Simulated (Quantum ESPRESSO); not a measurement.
Crystal: SiC (Moissanite 3C).

```
Si C
1.0
     0.00000    2.17900    2.17900
     2.17900    0.00000    2.17900
     2.17900    2.17900    0.00000
Si C
1 1
Direct
  0.00000 0.00000 0.00000
  0.75000 0.75000 0.75000
```

| Quantity | Value |
| --- | --- |
| Program | Quantum ESPRESSO 7.5 |
| Task | phonons |
| Functional | rev-vdW-DF2 |
| Potentials or basis | PseudoDojo 0.4.1 SR PBE standard |
| Cutoff | 1116 eV |
| Density cutoff | 4463 eV |
| k mesh | 6 × 6 × 6, shifted |
| Occupations | fermi-dirac, width 0.05 eV |
| Spin | no spin polarisation |
| Mixing beta | 0.5 |
| Most SCF iterations | 120 |
| SCF threshold | 4e-10 Ry |

The cell and the atoms were relaxed first, to 10.50 Å³/atom (a = 3.096 Å, b = 3.096 Å, c = 3.096 Å, α = 60.00°, β = 60.00°, γ = 60.00°), and the response was taken there.

The first run showed a gap, so the response started from a second, tighter run with fixed occupations.

Q: What is the highest optical frequency at the zone centre, leaving out the macroscopic field of polar modes?

A: 778 cm⁻¹, a mode of symmetry T2 (IR and Raman). With the field the highest mode lies at 948 cm⁻¹.

Optical modes at Γ, degenerate ones joined, polar ones without the macroscopic field:
| cm⁻¹ | components | symmetry | active in | IR intensity, summed ((D/Å)²/amu) |
| --- | --- | --- | --- | --- |
| 778 | 3 | T2 | IR and Raman | 59.87 |

Zone-centre frequencies without and with the macroscopic field along z (cm⁻¹):
|  | optical modes in rising order |
| --- | --- |
| without | 778 778 778 |
| with the field | 778 778 948 |

Born effective charge tensors (e):
atom 1, Si
```
2.70 0.00 0.00
0.00 2.70 0.00
0.00 0.00 2.70
```
atom 2, C
```
-2.70  0.00  0.00
 0.00 -2.70  0.00
 0.00  0.00 -2.70
```

Electronic dielectric tensor:
```
6.94 0.00 0.00
0.00 6.94 0.00
0.00 0.00 6.94
```

Static dielectric tensor, electrons and zone-centre modes:
```
10.28  0.00  0.00
 0.00 10.28  0.00
 0.00  0.00 10.28
```

Caveat: the potentials were made for another functional, which shifts forces and pressure.

Run time: the rev-vdW-DF2 phonon run behind this took 6 min on one thread of Arm Neoverse V2. The host was shared with other jobs, which can slow a run.
